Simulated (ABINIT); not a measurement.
A run of ABINIT 10.8.3 (patched build) is set up as follows.

run.abi

```
ndtset 2

pp_dirpath "./"
pseudos "Hg.GGA_PBE-JTH.xml, S.GGA_PBE-JTH.xml"

acell 3.9467377124 3.9467377124 3.9467377124 Angstrom
rprim
     0.0000000000     0.7071067812     0.7071067812
     0.7071067812     0.0000000000     0.7071067812
     0.7071067812     0.7071067812     0.0000000000
ntypat 2
znucl 80 16
natom 2
typat 1 2
xred
     0.0000000000     0.0000000000     0.0000000000
     0.5000000000     0.5000000000     0.5000000000

ecut 20.0
pawecutdg 40.0

ixc -150130

occopt 3
tsmear 0.05 eV

nspinor 2
nspden 1
pawspnorb 1

nstep 100

iomode 3
prtwf 0
prteig 0
prtebands 0
enunit 1
prtden1 1

kptopt1 4
ngkpt1 8 8 8
nshiftk1 1
shiftk1 0.0 0.0 0.0
nband1 26
tolvrs1 1.0e-9

iscf2 -2
getden2 1
nband2 38
nbdbuf2 8
tolwfr2 1.0e-11
kptopt2 -9
ndivsm2 8
prteig2 1
kptbounds2
     0.0000000000     0.0000000000     0.0000000000
     0.5000000000     0.0000000000     0.5000000000
     0.5000000000     0.2500000000     0.7500000000
     0.3750000000     0.3750000000     0.7500000000
     0.0000000000     0.0000000000     0.0000000000
     0.5000000000     0.5000000000     0.5000000000
     0.6250000000     0.2500000000     0.6250000000
     0.5000000000     0.2500000000     0.7500000000
     0.5000000000     0.5000000000     0.5000000000
     0.3750000000     0.3750000000     0.7500000000
```

Potentials or basis: JTH PAW PBE v2.0.

The run is started by

```console
$ abinit run.abi > log 2>&1
```

**Question.** Estimate the band gap on the k mesh.

**Answer.** None (metal or under the smearing width).

**Question.** What does it give for the pressure?

**Answer.** -6.6 GPa.

Levels at the corners of the path, in eV from the Fermi level:
```
point  band 14  band 15  band 16  band 17  band 18  band 19  band 20  band 21  band 22  band 23
    Γ    -1.43    -1.20    -1.20    -1.20    -1.20    -1.00    -1.00     9.08     9.08     9.29
    X    -4.49    -2.65    -2.65    -2.42    -2.42    -1.73    -1.73     6.44     6.44     8.60
    W    -3.65    -3.35    -3.35    -3.23    -3.23     2.12     2.12     5.93     5.93     7.19
    K    -4.04    -3.67    -3.67    -1.52    -1.52     0.73     0.73     6.12     6.12     7.67
    Γ    -1.43    -1.20    -1.20    -1.20    -1.20    -1.00    -1.00     9.08     9.08     9.29
    L    -4.59     0.06     0.06     0.16     0.16     2.79     2.79     4.68     4.68     5.01
    U    -4.04    -3.67    -3.67    -1.52    -1.52     0.73     0.73     6.12     6.12     7.67
    W    -3.65    -3.35    -3.35    -3.23    -3.23     2.12     2.12     5.93     5.93     7.19
    L    -4.59     0.06     0.06     0.16     0.16     2.79     2.79     4.68     4.68     5.01
    K    -4.04    -3.67    -3.67    -1.52    -1.52     0.73     0.73     6.12     6.12     7.67
```

Caveat: the PAW data sets were made with another functional, which shifts forces and pressure a little.

Timing: the SOGGA band structure with spin-orbit coupling behind this (2 atoms in its input) took 12 min of wall time on one thread of Arm Neoverse V1. The host was shared with other jobs.
